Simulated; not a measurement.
**Field gradients along an isostructural series (Pnma)**

Method: Kohn–Sham DFT, r2SCAN, plane waves and PAW, scalar-relativistic, 500 eV cutoff. The cells come from the COD and the Materials Project (computed, not necessarily observed phases), with the atoms as given or relaxed (PBE, cell held). Spin–orbit coupling is left out, which moves gradients at and beside heavy atoms (Ba, Hg, Pb) by some per cent and at some sites by far more. All compounds take space group Pnma with the same Wyckoff sites and nearly the same cell shape, and differ in the element M (Ca, Hg, Pb, Ba). Sites are named by their Wyckoff letter. V_zz in 10²¹ V/m².

```csv
M,compound,source,cell edges (Å),first shell of M on c,M on c: V_zz (η)
Ca,CaF2,MP,"5.929, 3.564, 6.992",9 F at 2.29–2.72 Å,?
Hg,HgF2,MP,"5.986, 3.662, 7.151",9 F at 2.31–2.82 Å,-6.42 (0.54)
Pb,PbF2,"COD, relaxed","6.427, 3.891, 7.636",9 F at 2.45–3.04 Å,-4.11 (0.58)
Ba,BaF2,MP,"6.714, 4.053, 7.979",9 F at 2.61–3.02 Å,-7.65 (0.78)
```

(1) Estimate the values withheld for CaF2.

Answers

(1) Ca on c: -1.84 (0.73). As the cell grows from CaF2 to BaF2, |V_zz| mostly rises at M on c; the element changes along with the cell, so size needn't be the cause.

Run times: 4 timed runs behind this (inputs of 12 atoms) needed 23 to 52 s of wall time each, on one thread of various Arm Neoverse and Intel Xeon processors. Launch command: `dft run input.yaml --threads 1 --pin off --max-ram 2560MiB --backend cpu --events-out ev --progress --plain --runs-dir out`. The hosts were shared with other jobs. The program was a development build.
